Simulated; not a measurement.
Equilibrium volume of ZrRh by functional

```
Zr Rh
1.0
     3.29500    0.00000    0.00000
     0.00000    3.29500    0.00000
     0.00000    0.00000    3.29500
Zr Rh
1 1
Direct
  0.50000 0.50000 0.50000
  0.00000 0.00000 0.00000
```

The cell is COD entry 1523579, as deposited and not checked against the literature; nothing was relaxed.

Spin polarisation is left out, and whether a magnetic state lies lower isn't shown here.

All-electron LAPW, scalar-relativistic.

The runs use a Γ-centred 10×10×10 k mesh, Fermi–Dirac smearing of 0.03 eV, basis error target 0.25 meV/atom, no spin polarisation.

With PBE, a Birch–Murnaghan fit over five volumes gives V0 = 17.85 Å³/atom, B0 = 165.6 GPa and B0′ = 4.36. At the listed cell (17.89 Å³/atom) the functionals give these pressures:

| functional | P (GPa) |
| --- | --- |
| PBE | -0.30 |
| LDA | -10.50 |
| PBEsol | -6.51 |
| r²SCAN | -2.44 |

Problem. Taking the stiffness at this cell, B = B0 + B0′P = 164.2 GPa, to hold for all functionals, estimate each one's zero-pressure volume for this shape.

Solution. Murnaghan's form from the cell, V0 = V (1 − B0′P/B)^(−1/B0′), gives LDA 16.91, PBEsol 17.24, r²SCAN 17.63 Å³/atom, against 17.85 for PBE; in length, LDA -1.8 %, PBEsol -1.2 %, r²SCAN -0.4 % from PBE. Each functional's own stiffness differs, by 20 to 30 % at times, and the shifts of volume are uncertain by as much.

Problem. A second PBEsol run at V/V(cell) = 0.96 gives 0.35 GPa. Use both PBEsol points to improve its estimate.

Solution. The mean modulus over that step is −ΔP/Δln V = 168 GPa. A Murnaghan curve with the same B0′ through both points has B0 = 182 GPa and V0 = 17.20 Å³/atom, which replaces the first estimate of 17.24.

Timing: 9 timed runs behind this (inputs of 2 atoms) took 7.5 to 44 s of wall time each (median 22 s), on one thread (processor not recorded). The program was a development build.
